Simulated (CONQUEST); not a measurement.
# MgO2 under changes of volume

One of the cells (9.382 Å³/atom); the others are scaled copies at fixed shape and fractional positions:

```
Mg O
1.0
     4.82861    0.00000    0.00000
     0.00000    4.82861    0.00000
     0.00000    0.00000    4.82861
Mg O
4 8
Direct
  0.00000 0.00000 0.00000
  0.50000 0.00000 0.50000
  0.00000 0.50000 0.50000
  0.50000 0.50000 0.00000
  0.08942 0.91058 0.41058
  0.58942 0.08942 0.08942
  0.91058 0.58942 0.91058
  0.41058 0.41058 0.58942
  0.58942 0.58942 0.41058
  0.08942 0.41058 0.08942
  0.41058 0.91058 0.91058
  0.91058 0.08942 0.58942
```

The cell is a database's computed one.

| Quantity | Value |
| --- | --- |
| Program | CONQUEST 1.3 |
| Functional | PBE |
| Potentials or basis | PseudoDojo NC PBE, DZP, grid of 60 × 60 × 60 points |
| k mesh | 6 × 6 × 6 |
| Occupations | fermi-dirac, width 0.05 eV |
| Spin | no spin polarisation |

```csv
volume (Å³/atom),energy over the lowest point (meV/atom),pressure (GPa),gap on the mesh (eV),largest force (eV/Å)
8.819,?,?,?,?
9.007,43.57,16.2,4.09,0.328
9.194,26.99,12.1,3.97,0.180
9.382,14.70,8.8,3.85,0.040
9.569,6.27,5.5,3.74,0.079
9.757,1.56,2.6,3.64,0.204
9.945,0.00,0.0,3.53,0.308
```

Task: What does the run at 8.819 Å³/atom give?

Result: Energy over the lowest point 65.06 meV/atom; pressure 20.5 GPa; gap on the mesh 4.22 eV; largest force 0.480 eV/Å.

Worked out: A Birch-Murnaghan fit of order 3 (a polynomial in V^(-2/3)) to the other rows has its minimum at 9.94 Å³/atom with B0 = V·E''(V) = 135 GPa and B' = 3.9 at fixed shape and positions, which overstates the stiffness. It gives 64.99 meV/atom at 8.819 Å³/atom, against the run's 65.06, and -dE/dV = 20.4 GPa, against 20.5. A straight line through the other rows of the gap, of slope -5.63 eV per unit of ln V, extrapolates to 4.20 eV, against the run's 4.22.

Energies are extrapolated to zero smearing.

Caveats: the basis of atomic orbitals isn't converged, which shifts pressures, moduli and gaps.

A mesh can miss the band edges.

Timing: 7 timed runs behind this (PBE equation of state) took 4 to 4.8 min of wall time each (median 4.5 min), on one thread of Intel Xeon Platinum 8488C (Sapphire Rapids). Launch command: `OMP_NUM_THREADS=1 Conquest`. The hosts were shared, so the times are rough.
